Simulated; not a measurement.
Here is an unrelaxed guess for GeBr2.

```xyz
6
Lattice="4.9336 0.0000 0.0000 -2.4668 4.2726 0.0000 0.0000 0.0000 10.2656" Properties=species:S:1:pos:R:3 pbc="T T T"
Ge    0.0000    2.8484    1.0744
Ge    2.4668    1.4242    1.0744
Br    0.0000    2.8484    3.2241
Br    2.4668    1.4242    3.2241
Br    0.0000    2.8484    8.4869
Br    2.4668    1.4242    8.4869
```

Level of theory: DFT PBE, scalar-relativistic, plane waves, PAW. Plane waves to 420 eV, a k mesh through Γ of 6×6×2 on the computed 6-atom cell and Gaussian smearing (0.10 eV); no spin polarisation.

The zero of energy is the elements' standard structures at the same level; no fitted shifts are applied. The references include crystalline Br.

Q: How far from equilibrium is it?

A: The pressure is 7.3 GPa (the mean over three directions, positive in compression), the largest force is 4.37 eV/Å, and the energy is +0.44 eV/atom against the elements. The shortest distance is 2.15 Å.

Q: How much does it gain on relaxing, and where does it end?

A: Relaxing gains about 0.25 eV/atom (the start's value is from the coarse mesh, so the gain is rough) in 17 ionic steps and ends at +0.19 eV/atom on the finer mesh. The symmetry goes from P6mm (No. 183) to P6/mmm (No. 191). The volume per atom grows by 0.9 %, from 36.1 to 36.4 Å³. The shortest distance goes from 2.15 Å (Ge–Br) to 2.70 Å (Ge–Br). Conventional cell: a = 5.092 Å, c = 9.728 Å. Around Ge lie 2 Br at 2.70 Å and 3 Ge at 2.94 Å; Br is surrounded by 1 Ge at 2.70 Å and 3 Br at 2.94 Å.

The last run used a 12×12×4 mesh (in the run's order of axes) for its 6-atom cell and Gaussian smearing of 0.10 eV. No dispersion correction is applied, so the spacing and binding between layers, chains or molecules are poorly described. The reference form of Br is held partly by dispersion forces, which this level lacks. The relaxation can't lower the symmetry of the start. A structure relaxed within its symmetry needn't be a true minimum. Another cell of GeBr2 relaxed alike, in P4_2/mnm (a Materials Project cell), lies 0.73 eV/atom lower, so this cell isn't the stable form at this level.

Wall-clock times with 6 atoms in the input, where recorded: PBE single point, 9 s; PBE cell relaxation (3 runs), 77 s to 3.4 min each. They ran on one thread of Intel Xeon at 2.7 GHz. Launch command: `dft run input.yaml --threads 1 --pin off --max-ram 2560MiB --backend cpu --events-out ev --progress --plain --runs-dir out`. This isn't a like-for-like benchmark. The hosts were shared with other jobs. The program was a development build.
